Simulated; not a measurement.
## How much do the gradients of TlBF₄ depend on the method?

Cell: a computed structure from the Materials Project (it need not be an observed phase), taken as it stands.

Space group Pnma (No. 62); a = 9.0730, b = 5.5394, c = 7.2535 Å.

```
site  Wyckoff  site symmetry       x       y       z
  Tl       4c            .m.  0.6853  0.2500  0.3370
   B       4c            .m.  0.0619  0.2500  0.6924
  F9       8d              1  0.4234  0.5429  0.3056
 F13       4c            .m.  0.1752  0.2500  0.5603
 F17       4c            .m.  0.9230  0.2500  0.6092
```

One atom of each set is listed.

First run. Level of theory: DFT, PBE, plane waves and PAW, scalar-relativistic, 420 eV cutoff, Γ-centred 3×5×4 k-points, Fermi–Dirac smearing 0.02 eV.

```json
{"site": "Tl", "V_zz (10²¹ V/m²)": "-2.60", "η": "0.39"}
{"site": "B", "V_zz (10²¹ V/m²)": "-0.16", "η": "0.71"}
{"site": "F9", "V_zz (10²¹ V/m²)": "13.69", "η": "0.02"}
{"site": "F13", "V_zz (10²¹ V/m²)": "14.33", "η": "0.01"}
{"site": "F17", "V_zz (10²¹ V/m²)": "14.85", "η": "0.00"}
```

Second run. The same atoms and settings, except that the functional is PBEsol.

Task: Given the first result, estimate the second.

Result: 

```json
{"site": "Tl", "V_zz": "-2.61", "η": "0.38", "change of V_zz": "-0.01"}
{"site": "B", "V_zz": "-0.16", "η": "0.71", "change of V_zz": "0.00"}
{"site": "F9", "V_zz": "13.40", "η": "0.02", "change of V_zz": "-0.29"}
{"site": "F13", "V_zz": "14.07", "η": "0.01", "change of V_zz": "-0.26"}
{"site": "F17", "V_zz": "14.65", "η": "0.00", "change of V_zz": "-0.20"}
```

The largest change of V_zz is on F9, from 13.69 to 13.40. In per cent, |V_zz| changes by 0 on Tl, -2 to -1 on F (all sites that start above 0.5).

Spin–orbit coupling is left out, which by the program's warning shifts gradients at and beside heavy atoms such as Tl by some per cent, and by up to a factor of two.

Timing: of two timed runs behind this (inputs of 24 atoms), the shorter took 79 s of wall time and the longer 91 s, on one thread of Arm Neoverse V1. Launch command: `dft run input.yaml --threads 1 --pin off --max-ram 3072MiB --backend cpu --events-out ev --progress --plain --runs-dir out`. The hosts were shared with other jobs. The program was a development build.
